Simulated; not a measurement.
**(Ga,Al) mixing in the structure of GaN**

All numbers below come from DFT PBE, scalar-relativistic, plane waves, PAW. Run with 420 eV cutoff, 6×6×6 k-mesh, Gaussian smearing of 0.02 eV, no spin polarisation.

Starting point, cell and atoms relaxed:

```
CELL_PARAMETERS angstrom
0.00000 0.00000 -5.24317
-6.43674 0.00000 0.00000
3.21837 5.57438 0.00000
ATOMIC_POSITIONS crystal
Ga 0.50087 0.33333 0.16667
Ga 0.50087 0.83333 0.16667
Ga 0.50087 0.33333 0.66667
Ga 0.50087 0.83333 0.66667
Ga 0.00087 0.66667 0.33333
Ga 0.00087 0.16667 0.33333
Ga 0.00087 0.66667 0.83333
Ga 0.00087 0.16667 0.83333
N 0.12413 0.33333 0.16667
N 0.12413 0.83333 0.16667
N 0.12413 0.33333 0.66667
N 0.12413 0.83333 0.66667
N 0.62413 0.66667 0.33333
N 0.62413 0.16667 0.33333
N 0.62413 0.66667 0.83333
N 0.62413 0.16667 0.83333
```

Al takes some of the 8 Ga sites (atoms counted from 1 in the order above); cell and atoms are relaxed within the symmetry of each ordered start. The mixing energy is per mixed site over the two end members in this structure and cell, which needn't be the stable phases, so a gain doesn't show that the mixture is stable. These are small ordered cells, not random alloys. Gaps are Kohn–Sham gaps, read on the k-mesh where the zone wasn't searched.

End members: GaN at 11.76 Å³/atom and AlN at 10.65 Å³/atom.

(1) Do Ga and Al mix with a gain or a cost in energy here?

(2) How well does Vegard's rule hold for the volume?

(3) The end members' gaps are 1.71 and 4.03 eV. How does the gap bow?

Answers

(1) With a cost in all cells computed: 6.1 meV/site at x = 0.250 (sites 4 6), 10.0 meV/site at x = 0.500 (sites 2 4 7 8), 11.7 meV/site at x = 0.500 (sites 2 5 6 8), 8.1 meV/site at x = 0.750 (sites 1 2 3 6 7 8), 5.2 meV/site at x = 0.875 (sites 1 2 4 5 6 7 8).

(2) The excess over the straight line is -0.02 % at x = 0.250, -0.09 % at x = 0.500, -0.02 % at x = 0.500, -0.03 % at x = 0.750, -0.01 % at x = 0.875.

(3) 2.29 eV at x = 0.250 (-0.00 eV from the line), 2.81 eV at x = 0.500 (-0.06 eV from the line), 2.79 eV at x = 0.500 (-0.09 eV from the line), 3.39 eV at x = 0.750 (-0.06 eV from the line), 3.69 eV at x = 0.875 (-0.06 eV from the line).

Cost: 7 runs of about 35 core-minutes in all, on Arm Neoverse V1 (shared hosts).